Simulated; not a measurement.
# BeTe (zincblende type): maximally localised Wannier functions

Aim: build maximally localised Wannier functions for BeTe (zincblende type) from several sets of trial orbitals, and check spreads and centres, and how well the models interpolate the bands. Plan: PBE, anion s p, 6×6×6; PBE, anion s p, 4×4×4; PBE, anion s p, 8×8×8; PBE, anion p, 6×6×6; PBE, all s p, disentangled, 6×6×6; r2SCAN, anion s p, 6×6×6; r2SCAN, anion p, 6×6×6; r2SCAN, all s p, disentangled, 6×6×6; HSE06, anion s p, 6×6×6 (level, trial orbitals, Wannier mesh).

Computed with an electronic-structure code (plane waves, PAW, unless a step's input says otherwise).

3 further runs of the same task are left out: 3 that didn't finish.

**What is known from experiment.**

The cubic cell edge of zincblende BeTe is given as 5.627 Å, an experimental value quoted from earlier work [1], and as 5.626 Å in reference works [2, 3], one of which places it at room temperature [3]. Either serves to check a calculated lattice constant, though not at the level of the last digit. A compiled Be–Te bond length of 2.41 Å [4] is an old value, about 0.03 Å shorter than the cell edge implies, and the cell edge is the better reference.

Two experimental values of the absolute gap, 2.7 and 2.8 eV, are quoted from earlier work [1]. The gap is identified as indirect, with the conduction band minimum at X, on the strength of a band-structure calculation [1]. A calculation without spin-orbit coupling places the valence band maximum too low, and so overestimates this gap by roughly 0.3 eV relative to one that includes it.

Angle-resolved photoemission on a 100 nm film grown by molecular beam epitaxy on GaAs(100), with a Te-rich (2×1) surface, gives two energies relative to the valence band maximum. A peak near −1 eV is assigned, with the help of calculated spectra, to the split-off band close to Γ [1]; it approximates the spin-orbit splitting there. A non-dispersive peak at −5.5 eV is attributed to a high density of states near X in the lower valence bands [1], and is better compared with a density of states than with a single band energy.

Sources

[1] "The band structure of BeTe - a combined experimental and theoretical study" (1997, arXiv:cond-mat/9712266)
[2] a printed reference work, on cubic zinc sulfide structure type and related compounds
[3] a printed reference work, on general properties of tetrahedral semiconductors
[4] a printed reference work, on covalent radii and interatomic distances in crystals

This is context; the session makes no direct comparison.

## Step 1: Starting point

It takes space group F-43m (No. 216, cubic). Conventional cell: a = 5.657 Å, b = 5.657 Å, c = 5.657 Å, α = 90.00°, β = 90.00°, γ = 90.00°. Around Be (site symmetry -43m) lie 4 Te at 2.45 Å. Te (site symmetry -43m) is surrounded by 4 Be at 2.45 Å.

Structure file:

```
Be Te
1.0
     0.00000    2.82862    2.82862
     2.82862    0.00000    2.82862
     2.82862    2.82862    0.00000
Be Te
1 1
Direct
  0.00000 0.00000 0.00000
  0.25000 0.25000 0.25000
```

Cell and atoms come from an earlier r2SCAN relaxation. No run includes spin-orbit coupling, which matters for Te.

## Step 2: PBE, anion s p, 6×6×6

input.yaml reads:

```yaml
crystal:
  lattice:
    - [0.0, 2.8286236224, 2.8286236224]
    - [2.8286236224, 0.0, 2.8286236224]
    - [2.8286236224, 2.8286236224, 0.0]
  atoms:
    - { symbol: Be, position: [0.0, 0.0, 0.0] }
    - { symbol: Te, position: [0.25, 0.25, 0.25] }
kpoints:
  mp_grid: { grid: [6, 6, 6] }
  band_path:
    path:
      - [[0.0, 0.0, 0.0], [-0.5, -0.5, -1.40506151269e-33], [-0.375, -0.375, 0.25]]
      - [[-0.375, -1.63790699814e-17, 0.375], [0.0, 0.0, 0.0], [-1.09193799876e-17, -1.09193799876e-17, 0.5], [-0.5, -0.25, 0.25], [-0.5, -0.5, -1.40506151269e-33]]
    npoints: 10
hamiltonian:
  xc: pbe
scf:
  occupations: { method: fixed }
  n_extra_bands: 6
output:
  forces: false
  stress: false
  eigenvalues: true
  wannier:
    kmesh: [6, 6, 6]
    projections: [{ species: Te, l: s, shell: 5 }, { species: Te, l: p, shell: 5 }]
    minimise: true
    write_hr: true
    conv_tol: 1.0e-08
    max_iter: 3000
```

Run with:

```
dft run input.yaml --threads 4 --pin off --max-ram 3686MiB --backend cpu --events-out ev --progress --plain --runs-dir out
```

The program printed:

```text
Warning: RAYON_NUM_THREADS=4 ignored (pool sized by the plan → 4); use --threads N
scf.n_extra_bands = 6 over 9 filled bands (N_el = 18.0): the run solves 15 bands
Engine: dft, aarch64-unknown-linux-gnu
Pseudopotentials: kind: paw
Pseudopotential: Be, paw, valence charge 2, recommended cutoff 420 eV (normal), Be.paw
Pseudopotential: Te, paw, valence charge 16, recommended cutoff 420 eV (normal), Te.paw
Functional definition: PBE
  parameter kappa = 0.804
  parameter beta = 0.06672455060314922
  exchange = pbe_x(kappa = kappa, mu = beta*pi^2/3)
  correlation = pbe_c(beta = beta)
Crystal: 2 atoms, lattice volume = 45.264 Å³
Basis set: ecut = 420 eV, 893 PW (Γ)
Bands: 15, of which v1, the nominal top of the filled ones, is band 9 counted from 1 (8 counted from 0)
Symmetry: 24 space group operations
Space group: F-43m (ITA 216), of the structure as read, at distance tolerance 3.6e-5 Å
k-points: 16 of 216 (time reversal used)
Non-local potential: Be, projectors of the file, l = 0: 2, l = 1: 2, l = 2: 1
Non-local potential: Te, projectors of the file, l = 0: 2, l = 1: 2, l = 2: 2, l = 3: 2
PAW form: soft (Blöchl's): semilocal exchange-correlation on the pseudo side does not see the compensation charge
PAW one-centre angular grid: Be, 110 points (default); XC on 64 Gauss nodes
PAW one-centre angular grid: Te, 590 points (default); XC on 64 Gauss nodes
Initial density: superposition of atomic densities (neutral atoms: chi_scale 0, normalization atom), corrected by the library's trained network
Initial wavefunctions: pseudopotential atomic-orbital guess
Functional: x = pbe(κ = 0.804, μ = 0.2195149727645171), c = pbe(β = 0.06672455060314922)
SCF iter   1: F=—  HF=-7073.439244 eV  |F-HF|=—  |Δ(HF+E_count)|=         —  Δρ=5.69e-4  dr2=2.09e-4  ethr=1.77e-3  ⟨swp⟩=5.2  Hψ=1227  notcnv=0  defer=50
preconditioner: auto → none  [insulator: Δε(μ)=2.022 eV  Ē_g=11.832 eV  n_scr=14 (ndim 8)  ℏωp=15.6 eV  f_vac=0.010  ε∞_Penn≈2.7]
SCF iter   2: F=—  HF=-7073.439092 eV  |F-HF|=—  |Δ(HF+E_count)|=   1.52e-4  Δρ=3.66e-4  dr2=8.92e-5  ethr=1.16e-6  ⟨swp⟩=2.4  Hψ=551  notcnv=0  defer=60
SCF iter   3: F=—  HF=-7073.439074 eV  |F-HF|=—  |Δ(HF+E_count)|=   1.76e-5  Δρ=1.92e-4  dr2=1.36e-5  ethr=4.96e-7  ⟨swp⟩=2.5  Hψ=287  notcnv=0  defer=60
SCF iter   4: F=—  HF=-7073.439098 eV  |F-HF|=—  |Δ(HF+E_count)|=   2.38e-5  Δρ=1.10e-4  dr2=1.05e-5  ethr=7.55e-8  ⟨swp⟩=2.0  Hψ=354  notcnv=0  defer=64
SCF iter   5: F=—  HF=-7073.439095 eV  |F-HF|=—  |Δ(HF+E_count)|=   2.79e-6  Δρ=6.43e-5  dr2=3.56e-6  ethr=5.85e-8  ⟨swp⟩=1.0  Hψ=210  notcnv=0  defer=64
SCF iter   6: F=—  HF=-7073.439094 eV  |F-HF|=—  |Δ(HF+E_count)|=   1.29e-6  Δρ=2.10e-5  dr2=3.86e-7  ethr=1.98e-8  ⟨swp⟩=2.1  Hψ=299  notcnv=0  defer=64
SCF iter   7: F=-7073.439094 eV  HF=-7073.439094 eV  |F-HF|=3.14e-8  |Δ(HF+E_count)|=   1.35e-7  Δρ=6.56e-6  dr2=3.65e-8  ethr=5.56e-10  ⟨swp⟩=6.8  Hψ=1223  notcnv=0
SCF 1 converged in 7 iterations: F = -7073.439094 eV  dr2 = 3.65e-8
NSCF: frozen V_eff on 62 k-points
NSCF: frozen V_eff on 19 k-points
the Wannier pass solved 19 of the 216 points of its mesh, and has the states at the others by symmetry: states obtained by the crystal's operations at points that were solved too leave a residual of 2.93e-13 eV (read by the count's bands and the next), within 6.67e-6 eV
SCF converged after 7 iterations
Free energy (F): -7073.439094 eV
Harris-Foulkes:  -7073.439094 eV  (|F-HF|=3.14e-8)
Internal energy: -7073.439094 eV  (E = F + TS)
E sigma→0 (E₀):  -7073.439094 eV
Fermi energy:    7.232886 eV
--- Per-component energies (eV) ---
  E_band       = -270.490230
  E_kinetic    = 199.527214
  E_local      = -1380.764051  (includes V_loc(G=0)·N_el)
  E_nonlocal   = -305.149080
  E_hartree    = 861.371330
  E_xc         = -143.234035
  E_vxc        = -123.962476  (∫ρ·V_xc dr)
  E_paw        = -4722.764582  (= ΣΔE_a)
  E_vpaw       = -382.877203  (= ΣTr[D̂ρ^β])
  E_aug_tail   = -0.000180  (compensation charges beyond the density's cutoff)
  E_ewald      = -1582.425711
  E_smearing   = -0.000000  (= −TS)
  E_closure    = -0.000000  (closes the sum)
  Σ components = -7073.439094   (vs F -7073.439094, Δ=0.00e0)
--- Band table (eV; the first three rows and the last of 16) ---
  k-point 0: bands = ["-28.9673", "-28.9673", "-28.9673", "-28.9553", "-28.9553", "-4.9767", "7.2329", "7.2329", "7.2329", "10.8706", "10.8706", "10.8706", "10.9598", "15.5227", "17.6469"]
  k-point 1: bands = ["-28.9669", "-28.9666", "-28.9666", "-28.9552", "-28.9552", "-4.7235", "5.2704", "6.8642", "6.8642", "10.6849", "11.4041", "11.4041", "12.9435", "16.1475", "16.4177"]
  k-point 2: bands = ["-28.9659", "-28.9653", "-28.9653", "-28.9548", "-28.9548", "-4.0929", "2.8495", "6.3343", "6.3343", "10.3964", "11.8702", "11.8702", "14.9892", "16.5296", "16.9172"]
  k-point 15: bands = ["-28.9668", "-28.9631", "-28.9612", "-28.9563", "-28.9535", "-3.1675", "2.5237", "3.9181", "4.2165", "10.9677", "11.5263", "14.5447", "14.8350", "18.2024", "18.9267"]
Wannier search: line search 1 of at most 3000: gauge-dependent spread (as the search counts it) 3.4256751 Å², largest recent change 2.5e-1 Å² and fall left 6.1e-4 Å² against conv_tol 1.0e-8 Å², 0 stops escaped
```

Wall time 2.1 s (4 threads of Arm Neoverse N1, shared host); peak memory 0.29 GiB.

wannier.win names the bands that the functions span: 6-9 (counted from 1; 9 are filled).

The head of wannier.spreads.toml:

```toml
omega_i_ang2 = 6.662069028023197
omega_d_ang2 = 0.0011208561253515227
omega_od_ang2 = 0.7383671418561889
omega_total_ang2 = 7.401557026004737
least_projectability = 0.8717484879776204
b_vectors_match_mmn = true
n_iter = 24
converged = true
rejected_fitted_steps = 0
```

The functions (centres in Å, on-site energies from the top of the filled bands):

```csv
n,x,y,z,spread (Å²),on-site (eV),nearest atoms,distance (Å)
1,0.921,1.908,1.908,1.850,-4.843,Te2,0.85
2,1.908,0.921,1.908,1.850,-4.843,Te2,0.85
3,0.921,0.921,0.921,1.850,-4.843,Te2,0.85
4,1.908,1.908,0.921,1.850,-4.843,Te2,0.85
```

The largest hoppings ⟨m, 0|H|n, R⟩, one of each Hermitian pair (signs follow the phases of the functions):

```
m  n       R  distance (Å)  t (eV)
1  3   0 0 0          1.40  -2.001
1  4   0 0 0          1.40  -2.001
3  4   0 0 0          1.40  -2.001
1  2   0 0 0          1.40  -2.001
2  3   0 0 0          1.40  -2.001
2  4   0 0 0          1.40  -2.001
2  4  0 1 -1          2.60  -0.598
4  3   0 0 1          2.60  -0.598
1  4  1 0 -1          2.60  -0.598
2  3   0 1 0          2.60  -0.598
1  2  1 -1 0          2.60  -0.598
1  3   1 0 0          2.60  -0.598
1  1  1 -1 0          4.00   0.294
3  3   1 0 0          4.00   0.294
```

Interpolated bands at the corners of the path, eV from the top of the filled bands:

| point | e1 | e2 | e3 | e4 |
| --- | --- | --- | --- | --- |
| Γ | -12.21 | 0.00 | 0.00 | 0.00 |
| X | -10.42 | -5.04 | -2.59 | -2.59 |
| U | -10.45 | -4.69 | -3.80 | -2.19 |
| K | -10.45 | -4.69 | -3.80 | -2.19 |
| Γ | -12.21 | 0.00 | 0.00 | 0.00 |
| L | -10.90 | -5.45 | -1.11 | -1.11 |
| W | -10.39 | -4.50 | -3.65 | -3.15 |
| X | -10.42 | -5.04 | -2.59 | -2.59 |

Along the path each interpolated band stays within 0.01, 0.07, 0.04, 0.03 eV of the nearest computed level, from the lowest band up.

## Step 3: PBE, anion s p, 4×4×4

Edit input.yaml of step 2 so:

```diff
@@ -25,3 +25,3 @@
   wannier:
-    kmesh: [6, 6, 6]
+    kmesh: [4, 4, 4]
     projections: [{ species: Te, l: s, shell: 5 }, { species: Te, l: p, shell: 5 }]
```

Run with:

```
dft run input.yaml --threads 4 --pin off --max-ram 3686MiB --backend cpu --events-out ev --progress --plain --runs-dir out
```

The program printed (excerpt; [...] marks lines left out):

```text
Warning: RAYON_NUM_THREADS=4 ignored (pool sized by the plan → 4); use --threads N
scf.n_extra_bands = 6 over 9 filled bands (N_el = 18.0): the run solves 15 bands
[...]
[... 4 set-up lines as earlier in the session ...]
[...]
Crystal: 2 atoms, lattice volume = 45.264 Å³
[...]
Free energy (F): -7073.439094 eV
[...]
E sigma→0 (E₀):  -7073.439094 eV
Fermi energy:    7.232886 eV
[...]
--- Band table (eV; the first three rows and the last of 16) ---
  k-point 0: bands = ["-28.9673", "-28.9673", "-28.9673", "-28.9553", "-28.9553", "-4.9767", "7.2329", "7.2329", "7.2329", "10.8706", "10.8706", "10.8706", "10.9598", "15.5227", "17.6469"]
[...]
Wannier search: line search 1 of at most 3000: gauge-dependent spread (as the search counts it) 3.2674739 Å², largest recent change 1.5e-1 Å² and fall left 6.4e-4 Å² against conv_tol 1.0e-8 Å², 0 stops escaped
```

It took 1.7 s on 4 threads of Arm Neoverse N1, shared host; peak memory 0.28 GiB.

wannier.win names the bands that the functions span: 6-9 (counted from 1; 9 are filled).

The head of wannier.spreads.toml:

```toml
omega_i_ang2 = 5.872790561570426
omega_d_ang2 = 0.0012975824923242064
omega_od_ang2 = 0.7601259897916042
omega_total_ang2 = 6.634214133854354
least_projectability = 0.8932704883003895
b_vectors_match_mmn = true
n_iter = 22
converged = true
rejected_fitted_steps = 1
```

The functions (centres in Å, on-site energies from the top of the filled bands):

| n | x | y | z | spread (Å²) | on-site (eV) | nearest atoms | distance (Å) |
| --- | --- | --- | --- | --- | --- | --- | --- |
| 1 | 0.914 | 1.915 | 1.915 | 1.659 | -4.834 | Te2 | 0.87 |
| 2 | 1.915 | 1.915 | 0.914 | 1.659 | -4.834 | Te2 | 0.87 |
| 3 | 0.914 | 0.914 | 0.914 | 1.659 | -4.834 | Te2 | 0.87 |
| 4 | 1.915 | 0.914 | 1.915 | 1.659 | -4.834 | Te2 | 0.87 |

Along the path each interpolated band stays within 0.03, 0.21, 0.18, 0.08 eV of the nearest computed level, from the lowest band up.

## Step 4: PBE, anion s p, 8×8×8

Edit input.yaml of step 3 so:

```diff
@@ -25,3 +25,3 @@
   wannier:
-    kmesh: [4, 4, 4]
+    kmesh: [8, 8, 8]
     projections: [{ species: Te, l: s, shell: 5 }, { species: Te, l: p, shell: 5 }]
```

Run with:

```
dft run input.yaml --threads 4 --pin off --max-ram 3686MiB --backend cpu --events-out ev --progress --plain --runs-dir out
```

The program printed (excerpt; [...] marks lines left out):

```text
Warning: RAYON_NUM_THREADS=4 ignored (pool sized by the plan → 4); use --threads N
scf.n_extra_bands = 6 over 9 filled bands (N_el = 18.0): the run solves 15 bands
[...]
[... 4 set-up lines as earlier in the session ...]
[...]
Crystal: 2 atoms, lattice volume = 45.264 Å³
[...]
Free energy (F): -7073.439094 eV
[...]
E sigma→0 (E₀):  -7073.439094 eV
Fermi energy:    7.232886 eV
[...]
--- Band table (eV; the first three rows and the last of 16) ---
  k-point 0: bands = ["-28.9673", "-28.9673", "-28.9673", "-28.9553", "-28.9553", "-4.9767", "7.2329", "7.2329", "7.2329", "10.8706", "10.8706", "10.8706", "10.9598", "15.5227", "17.6469"]
[...]
Wannier search: line search 1 of at most 3000: gauge-dependent spread (as the search counts it) 3.4650659 Å², largest recent change 3.1e-1 Å² and fall left 3.7e-4 Å² against conv_tol 1.0e-8 Å², 0 stops escaped
```

Wall time 2.7 s (4 threads of Arm Neoverse N1, shared host); peak memory 0.34 GiB.

wannier.win names the bands that the functions span: 6-9 (counted from 1; 9 are filled).

The head of wannier.spreads.toml:

```toml
omega_i_ang2 = 7.016453870823881
omega_d_ang2 = 0.0010932870411760507
omega_od_ang2 = 0.7073658601753138
omega_total_ang2 = 7.724913018040371
least_projectability = 0.863606365529963
b_vectors_match_mmn = true
n_iter = 23
converged = true
rejected_fitted_steps = 1
```

The functions (centres in Å, on-site energies from the top of the filled bands):

```csv
n,x,y,z,spread (Å²),on-site (eV),nearest atoms,distance (Å)
1,1.905,0.923,1.905,1.931,-4.844,Te2,0.85
2,1.905,1.905,0.923,1.931,-4.844,Te2,0.85
3,0.923,0.923,0.923,1.931,-4.844,Te2,0.85
4,0.923,1.905,1.905,1.931,-4.844,Te2,0.85
```

Along the path each interpolated band stays within 0.00, 0.02, 0.01, 0.01 eV of the nearest computed level, from the lowest band up.

(Part 1 of 3 ends here.)
